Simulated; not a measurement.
**BAs with Mg replacing B: do the settings matter for the field gradients?**

Cell: a supercell of BAs (zinc blende type, F-43m) built from a structure deposited in the COD, with the ions relaxed around the defect (PBE).

```cif
data_MgB26As27
_symmetry_space_group_name_H-M 'F-43m'
_symmetry_Int_Tables_number 216
_cell_length_a 14.3310
_cell_length_b 14.3310
_cell_length_c 14.3310
_cell_angle_alpha 90.000
_cell_angle_beta 90.000
_cell_angle_gamma 90.000
loop_
_atom_site_label
_atom_site_type_symbol
_atom_site_symmetry_multiplicity
_atom_site_Wyckoff_symbol
_atom_site_fract_x
_atom_site_fract_y
_atom_site_fract_z
Mg Mg 4 d 0.7500 0.7500 0.7500
B2 B 48 h 0.9185 0.7498 0.9185
B5 B 16 e 0.0834 0.5835 0.9166
B9 B 16 e 0.4165 0.4165 0.0835
B15 B 24 g 0.2500 0.4167 0.2500
As28 As 16 e 0.8438 0.6562 0.8438
As29 As 24 f 0.0000 0.6674 0.0000
As33 As 48 h 0.3332 0.5001 0.1668
As41 As 16 e 0.1667 0.3333 0.1667
As54 As 4 a 0.5000 0.0000 0.5000
```

One atom of each set is listed; the run and its k-mesh use a cell of 54 atoms with edges of 10.13, 10.13, 10.13 Å.

Reference run. Level of theory: DFT, PBE, plane waves and PAW, scalar-relativistic, collinear spin, 420 eV cutoff, Γ-centred 2×2×2 k-points, Fermi–Dirac smearing 0.01 eV. Start moments as typed (μB): 1 on each Mg, none on the rest.

(1) The input is changed as follows: `scf.occupations.width`: 0.01 → not typed; `scf.occupations.method`: fermi_dirac → tetrahedron. What happens to V_zz (10²¹ V/m²) and η?

Answers

(1) 

| site | V_zz reference | η reference | V_zz changed | η changed |
| --- | --- | --- | --- | --- |
| Mg | <0.005 | – | <0.005 | – |
| B2 | -0.16 | 0.59 | -0.16 | 0.58 |
| B5 | -0.026 | 0.00 | -0.029 | 0.00 |
| As28 | -17.89 | 0.00 | -17.74 | 0.00 |
| As29 | 2.10 | 0.55 | 2.06 | 0.53 |
| As33 | 0.62 | 0.81 | 0.65 | 0.77 |

The largest change of V_zz is on As28, from -17.89 to -17.74. In per cent, |V_zz| changes by -2 to -1 on As (all sites that start above 2). Other sites with |V_zz| of 0.02 or less aren't listed. The absolute magnetisation of the cell goes from 0.2 to 0.0 μB. New warnings: band table not solved further, near symmetry operation missed by atoms, seeded moment not kept, stability check not made, tetrahedron derivatives may miss energy slope.

On the reference run: The defect repeats with the cell of 54 atoms, so it feels its images: sites between two images don't show the values beside a lone defect, and zeros or small values of η there can come from the images' arrangement. The centre was started off its lattice site, so that it could distort. The defect cell has no gap above 0.1 eV on its mesh, so the values can hang on the smearing and the k-mesh. The cell keeps the host's lattice, and with the defect in it the PBE pressure is 7 GPa. The run lost most of its start moments on Mg; a state with other moments may lie lower.

Timing: of two timed runs behind this (inputs of 54 atoms), the shorter took 1.7 min of wall time and the longer 5.9 min, on 4 threads of Arm Neoverse V1 or Arm Neoverse V2. Launch command: `dft run input.yaml --threads 4 --pin off --max-ram 10240MiB --backend cpu --events-out ev --progress --plain --runs-dir out`. The machines were shared, so the times are rough. The program was a development build.
